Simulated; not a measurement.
## NiPt under changes of volume

One of the cells (13.423 Å³/atom); the others are scaled copies at fixed shape and fractional positions:

```
CELL_PARAMETERS angstrom
1.35360 0.78150 4.22965
-1.35360 0.78150 4.22965
0.00000 -1.56300 4.22965
ATOMIC_POSITIONS crystal
Pt 0.50000 0.50000 0.50000
Ni 0.00000 0.00000 0.00000
```

The cell comes from a database or a generator and needn't be the stable form of this composition.

| Property | Result |
| --- | --- |
| Program | unnamed code |
| Functional | r2SCAN |
| Potentials or basis | built-in PAW |
| Cutoff | 500 eV (not typed: the program's choice for these potentials) |
| k mesh | 11 × 11 × 11 |
| Occupations | fermi-dirac, width 0.05 eV |
| Spin | collinear spin, ferromagnetic start |
| Starting moments | [0.0, 1.0] μB |

```csv
volume (Å³/atom),energy over the lowest point (meV/atom),pressure (GPa),moment (μB per cell)
12.617,35.54,15.4,1.09
12.886,14.57,9.5,1.10
13.154,3.06,4.1,1.11
13.423,0.00,-0.6,1.11
13.691,4.47,-4.8,1.12
13.960,?,?,?
14.228,32.69,-11.8,1.13
```

What does the run at 13.960 Å³/atom give?

Energy over the lowest point 15.63 meV/atom; pressure -8.5 GPa; moment 1.12 μB per cell.

Worked out: A Birch-Murnaghan fit of order 3 (a polynomial in V^(-2/3)) to the other rows has its minimum at 13.39 Å³/atom with B0 = V·E''(V) = 226 GPa and B' = 4.8 at fixed shape and positions, which overstates the stiffness. It gives 15.62 meV/atom at 13.960 Å³/atom, against the run's 15.63, and -dE/dV = -8.5 GPa, against -8.5. A straight line through the other rows of the moment, of slope 0.0239 μB per Å³/atom, gives 1.13 μB, against the run's 1.12.

Energies are extrapolated to zero smearing.

Caveats: the magnetic or orbital state may not be the lowest; the PAW data sets come from PBE, with cores solved anew for the run's functional, which leaves a small shift of forces and pressure.

Timing: 7 timed runs behind this (r2SCAN single point; inputs of 2 atoms) took 31 to 39 s of wall time each (median 37 s), on one thread of Intel Xeon at 2.3 GHz. Launch command: `dft run input.yaml --threads 1 --pin off --max-ram 3584MiB --backend cpu --events-out ev --progress --plain --runs-dir out`. The hosts were shared, and the program was a development build.
